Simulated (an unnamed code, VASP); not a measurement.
This is a calculation of InAs for VASP 6.6.1.

File INCAR:

```
PREC     = Accurate       # precision mode
ENCUT    = 520            # plane-wave cutoff, eV
EDIFF    = 1E-6           # SCF threshold, eV
ISMEAR   = -1             # smearing method
SIGMA    = 0.05           # smearing width, eV
LREAL    = False          # projectors in reciprocal space
LASPH    = True           # aspherical terms in the spheres
NELM     = 100            # most SCF steps
ALGO     = Normal         # electronic algorithm
ISIF     = 2              # what is computed and relaxed
LWAVE    = False          # write WAVECAR
LCHARG   = False          # write CHGCAR
GGA      = PS             # functional
NBANDS   = 26             # bands
```

KPOINTS

```
regular mesh
0
Gamma
  7 7 4
```

Contents of POSCAR:

```
InAs
1.0
    4.3113997005      0.0000000000      0.0000000000
   -2.1556998503      3.7337816665      0.0000000000
    0.0000000000      0.0000000000      7.0887855800
In As
2 2
Direct
    0.3333333333      0.6666666667      0.0005881400
    0.6666666667      0.3333333333      0.5005881400
    0.3333333333      0.6666666667      0.3749118600
    0.6666666667      0.3333333333      0.8749118600
```

File KPOINTS_OPT:

```
path GMKGALHA,LM,KH
10
line-mode
reciprocal
 0.0000000000  0.0000000000  0.0000000000  G
 0.5000000000  0.0000000000  0.0000000000  M

 0.5000000000  0.0000000000  0.0000000000  M
 0.3333333333  0.3333333333  0.0000000000  K

 0.3333333333  0.3333333333  0.0000000000  K
 0.0000000000  0.0000000000  0.0000000000  G

 0.0000000000  0.0000000000  0.0000000000  G
 0.0000000000  0.0000000000  0.5000000000  A

 0.0000000000  0.0000000000  0.5000000000  A
 0.5000000000  0.0000000000  0.5000000000  L

 0.5000000000  0.0000000000  0.5000000000  L
 0.3333333333  0.3333333333  0.5000000000  H

 0.3333333333  0.3333333333  0.5000000000  H
 0.0000000000  0.0000000000  0.5000000000  A

 0.5000000000  0.0000000000  0.5000000000  L
 0.5000000000  0.0000000000  0.0000000000  M

 0.3333333333  0.3333333333  0.0000000000  K
 0.3333333333  0.3333333333  0.5000000000  H
```

Potentials or basis: VASP PAW PBE potentials, release 64 (In_d, As).

The run is started by

```sh
$ cat potpaw_PBE.64/In_d/POTCAR potpaw_PBE.64/As/POTCAR > POTCAR
$ mpirun -np 1 vasp_std > vasp.out
```

**Question.** Translate it to the unnamed code. Potentials there: unnamed-code PAW.

**Answer.** As run (the cutoff follows the program's own potentials):

Contents of input.yaml:

```yaml
crystal:
  lattice:
    - [4.3113997005, 0.0, 0.0]
    - [-2.1556998503, 3.7337816665, 0.0]
    - [0.0, 0.0, 7.08878558]
  atoms:
    - { symbol: In, position: [0.3333333333, 0.6666666667, 0.00058814] }
    - { symbol: In, position: [0.6666666667, 0.3333333333, 0.50058814] }
    - { symbol: As, position: [0.3333333333, 0.6666666667, 0.37491186] }
    - { symbol: As, position: [0.6666666667, 0.3333333333, 0.87491186] }
hamiltonian:
  xc: pbesol
  pseudopotentials: { kind: paw }
kpoints:
  mp_grid: { grid: [7, 7, 4] }
  band_path:
    path:
      - [[0.0, 0.0, 0.0], [0.5, 0.0, 0.0], [0.3333333333, 0.3333333333, 0.0], [0.0, 0.0, 0.0], [0.0, 0.0, 0.5], [0.5, 0.0, 0.5], [0.3333333333, 0.3333333333, 0.5], [0.0, 0.0, 0.5]]
      - [[0.5, 0.0, 0.5], [0.5, 0.0, 0.0]]
      - [[0.3333333333, 0.3333333333, 0.0], [0.3333333333, 0.3333333333, 0.5]]
    npoints: 14
scf:
  occupations: { method: fermi_dirac, width: 0.05 }
  n_extra_bands: 10
output:
  forces: true
  stress: true
  eigenvalues: true
  fatbands: false
```

Potentials or basis: unnamed-code PAW.

Command:

```console
$ dft run input.yaml --threads 2 --pin off --max-ram 5632MiB --backend cpu --events-out ev --progress --plain --runs-dir out
```

Both were run:

|  | VASP | unnamed code | unnamed code less VASP |
| --- | --- | --- | --- |
| gap on the k mesh at the Fermi level (eV) | none | none | - |
| pressure (GPa) | -0.6 | -0.6 | -0.09 |
| largest component of the traceless stress (GPa) | 0.06 | 0.07 | +0.002 |

A gap of «none» marks a metal or a gap that the smearing closes. The two sets of potentials don't hold the same shells in valence.

Caveats: spin-orbit coupling is left out, which moves the levels of the heavy elements; this crystal is a semiconductor, whose small gap the functional closes, so the metal is an error of the method; the PAW data sets were made with another functional, which shifts forces and pressure a little (VASP); the PAW data sets come from PBE, with cores solved anew for the run's functional, which leaves a small shift of forces and pressure (unnamed code).

Time and hardware:

|  | VASP | unnamed code |
| --- | --- | --- |
| wall time | not given | 25 s |
| run on | 1 core | 2 threads |
| processor | Intel Xeon Platinum 8488C (Sapphire Rapids) | Intel Xeon at 2.5 GHz (Skylake/Cascade Lake) |
| launch command | `mpirun -np 1 vasp_std > vasp.out` | `dft run input.yaml --threads 2 --pin off --max-ram 5632MiB --backend cpu --events-out ev --progress --plain --runs-dir out` |

Each run was timed once on a host shared with other jobs, which can slow it. A run may also have computed things that aren't shown. The unnamed code was a development build. These times show the scale of the cost.
